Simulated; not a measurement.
# Density of states of FeSi2

Space group P4/mmm (No. 123). a = 2.684 Å, b = 2.684 Å, c = 5.128 Å, α = 90.00°, β = 90.00°, γ = 90.00°
```tsv
atom	site	symmetry	x	y	z
Fe	1a	4/mmm	0.0000	0.0000	0.0000
Si	2h	4mm	0.5000	0.5000	0.2700
```

The runs use the primitive cell with vectors (2.684, 0.000, 0.000), (0.000, 2.684, 0.000), (0.000, 0.000, 5.128) Å, to which the k mesh refers.

The cell is COD entry 9016134, as deposited and not checked against the literature; nothing was relaxed. It differs from other determinations.

Theory: DFT, PBE, all-electron LAPW, scalar-relativistic.

The runs use a Γ-centred 14×14×7 k mesh, Fermi–Dirac smearing of 0.08 eV, basis error target 0.5 meV/atom, spin-polarised from start moments Fe1 3 μB (the moments died away, and the run ended non-magnetic).

States per eV and cell, averaged over 0.6 eV, from -9.4 to 2.4 eV, with energies (bin centres) from the Fermi level; empty bins are left out. The partial columns, the largest 4 alone, are projections on Löwdin-orthogonalised atomic shells (those that the program's projection atoms carry: the occupied ones and, for some elements, an empty d or f shell; other empty shells have no column), summed over atoms of an element. Weights on diffuse s and p shells depend on that basis and aren't pure angular character.

```json
{"E (eV)": "-9.2", "total": "0.78", "Fe 3d": "0.06", "Si 3p": "0.26", "Si 3s": "0.43", "Fe 4s": "0.03"}
{"E (eV)": "-8.6", "total": "0.76", "Fe 3d": "0.09", "Si 3p": "0.26", "Si 3s": "0.38", "Fe 4s": "0.02"}
{"E (eV)": "-8.0", "total": "0.76", "Fe 3d": "0.15", "Si 3p": "0.26", "Si 3s": "0.33", "Fe 4s": "0.01"}
{"E (eV)": "-7.4", "total": "0.64", "Fe 3d": "0.12", "Si 3p": "0.28", "Si 3s": "0.20", "Fe 4s": "0.02"}
{"E (eV)": "-6.8", "total": "0.73", "Fe 3d": "0.14", "Si 3p": "0.38", "Si 3s": "0.16", "Fe 4s": "0.03"}
{"E (eV)": "-6.2", "total": "0.79", "Fe 3d": "0.16", "Si 3p": "0.46", "Si 3s": "0.12", "Fe 4s": "0.03"}
{"E (eV)": "-5.6", "total": "1.08", "Fe 3d": "0.25", "Si 3p": "0.68", "Si 3s": "0.09", "Fe 4s": "0.04"}
{"E (eV)": "-5.0", "total": "1.43", "Fe 3d": "0.43", "Si 3p": "0.85", "Si 3s": "0.08", "Fe 4s": "0.04"}
{"E (eV)": "-4.4", "total": "2.09", "Fe 3d": "0.79", "Si 3p": "1.11", "Si 3s": "0.10", "Fe 4s": "0.05"}
{"E (eV)": "-3.8", "total": "2.34", "Fe 3d": "1.24", "Si 3p": "0.95", "Si 3s": "0.07", "Fe 4s": "0.01"}
{"E (eV)": "-3.2", "total": "1.54", "Fe 3d": "0.71", "Si 3p": "0.71", "Si 3s": "0.07", "Fe 4s": "0.01"}
{"E (eV)": "-2.6", "total": "2.49", "Fe 3d": "1.53", "Si 3p": "0.75", "Si 3s": "0.09", "Fe 4s": "0.03"}
{"E (eV)": "-2.0", "total": "3.24", "Fe 3d": "2.59", "Si 3p": "0.47", "Si 3s": "0.04", "Fe 4s": "0.03"}
{"E (eV)": "-1.4", "total": "2.56", "Fe 3d": "2.24", "Si 3p": "0.22", "Si 3s": "0.02", "Fe 4s": "0.01"}
{"E (eV)": "-0.8", "total": "1.62", "Fe 3d": "1.12", "Si 3p": "0.39", "Si 3s": "0.04", "Fe 4s": "0.00"}
{"E (eV)": "-0.2", "total": "0.58", "Fe 3d": "0.41", "Si 3p": "0.12", "Si 3s": "0.01", "Fe 4s": "0.00"}
{"E (eV)": "0.4", "total": "2.12", "Fe 3d": "1.52", "Si 3p": "0.46", "Si 3s": "0.06", "Fe 4s": "0.01"}
{"E (eV)": "1.0", "total": "0.67", "Fe 3d": "0.29", "Si 3p": "0.27", "Si 3s": "0.07", "Fe 4s": "0.00"}
{"E (eV)": "1.6", "total": "1.20", "Fe 3d": "0.42", "Si 3p": "0.35", "Si 3s": "0.32", "Fe 4s": "0.02"}
{"E (eV)": "2.2", "total": "1.78", "Fe 3d": "0.49", "Si 3p": "0.61", "Si 3s": "0.43", "Fe 4s": "0.05"}
```

(1) Which of the resolved shells contributes most within 0.3 eV of the Fermi level?

(2) Where is the centre of the filled Fe 3d states between -14 eV and the top of the filled states?

Results:

(1) Fe 3d, with 75 % of all states there; Si 3p follows with 19 %.

(2) -2.74 eV from the Fermi level.

Cost: the run behind this (3 atoms in its input) took 3.7 min of wall time on one thread (processor not recorded). The program was a development build.
